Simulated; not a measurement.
SiC: from supercell energies to defect levels (Mn on the Si site)

All numbers below come from DFT PBE, scalar-relativistic, plane waves, PAW. (420 eV cutoff, 2×2×2 k-mesh, Gaussian smearing of 0.01 eV, collinear spin)

Host crystal, relaxed:

```
Si C
1.0
     0.00000    2.18986    2.18986
     2.18986    0.00000    2.18986
     2.18986    2.18986    0.00000
Si C
1 1
Direct
  0.25000 0.25000 0.25000
  0.00000 0.00000 0.00000
```

The Mn on the Si site was set at (0.250, 0.250, 0.250) of the host cell, in a supercell of 32 sites (336 Å³), relaxed at fixed cell in each charge q. The host's Kohn–Sham gap is 1.37 eV and its static dielectric constant 10.4 (mean). For each charge: the supercell's free energy over the neutral one with q electrons exchanged at the valence band top, F(q) − F(0) + qE_v; the image-charge term; and the term that aligns the potential far from the defect with the host's.

```
 q F(q) − F(0) + qE_v (eV) image charge (eV) alignment (eV)
+1                   -1.384              0.288           0.141
 0                    0.000              0.000           0.000
-1                    1.415              0.288          -0.265
```

Task: Add the terms and find the levels between neighbouring charges, ε(q/q′) = [A(q′) − A(q)]/(q − q′), with and without the two corrections.

Result: A(q): -0.955 eV for +1, 0.000 eV for 0, 1.437 eV for -1.
```
 level corrected (eV over E_v) uncorrected (eV)
(+1/0)                     0.96              1.38
(0/-1)                     1.44              1.41
```

As a check, a point charge in a simple cubic cell of this volume has q²αe²/(2εL) = 0.283 q² eV (e² = 14.40 eV Å, α = 2.837, L = 6.95 Å); the shape of the real cell can change it somewhat. The term grows as q², so it pushes donor levels down and acceptor levels up. The program doubts the alignment for q = +1, -1, so levels beside it are uncertain by about that term.

Task: Which of these charges is lowest with the Fermi level at the valence band top, at mid-gap and at the conduction band bottom?

Result: The line A(q) + qE_F that lies lowest gives the charge: +1 at E_F = 0.00 eV, +1 at E_F = 0.69 eV, 0 at E_F = 1.37 eV. (0/-1) falls outside this Kohn–Sham gap, so the change of charge isn't reached within it; the real gap is usually wider and may hold a localised level, while a level that comes from a carrier in the host's bands only marks the band edge and moves with it. In charge 0, -1 the cell has partly filled levels, from a carrier spread over the host's bands, a defect level that the small cell broadens into a band, or a degenerate defect level that the symmetric start can't split, so the levels beside it are doubtful. In charge -1 the extra carrier may sit in the host's bands, sampled away from their edge; a term of -0.06 eV would put the level beside it at that edge (it also undoes corrections that don't apply to a spread carrier) and isn't included above. Charges beyond those computed could lie lower near the band edges.

Task: The neutral defect forms at 2.94 eV with atoms taken from and returned to the elements. What are the formation energies at those three Fermi levels, and what share of sites would hold the defect at 1200 K with E_F at mid-gap, if the host still stood at that temperature?

Result: E_f = E_f(0) + A(q) + qE_F = 1.98, 2.67, 2.94 eV. In the dilute limit the share is exp(−E_f/k_BT) = exp(−2.668/0.1034) = 6.3×10⁻¹², leaving out degeneracy and vibrational entropy. Both elements stand at their elemental potentials, a limit that the host or competing compounds often put out of reach. The small cell and the narrow Kohn–Sham gap leave errors of tenths of an eV or more, which change the share by orders of magnitude.

Cost: 7 of the runs behind this (inputs of 2 to 32 atoms) needed 1.4 to 96 s of wall time each (median 40 s), on 1 to 10 threads of various Arm Neoverse and Intel Xeon processors (where recorded). Among them: PBE single point, 2.4 s on 4 threads; PBE relaxation (3 runs), 40 to 54 s each on 4 threads. Launch command of the longest: `dft run input.yaml --threads 10 --pin off --max-ram 40960MiB --backend cpu --events-out ev --progress --plain --runs-dir out`. The times give a sense of scale, and aren't a controlled comparison. Some machines were shared, so the times are rough. The program was a development build.
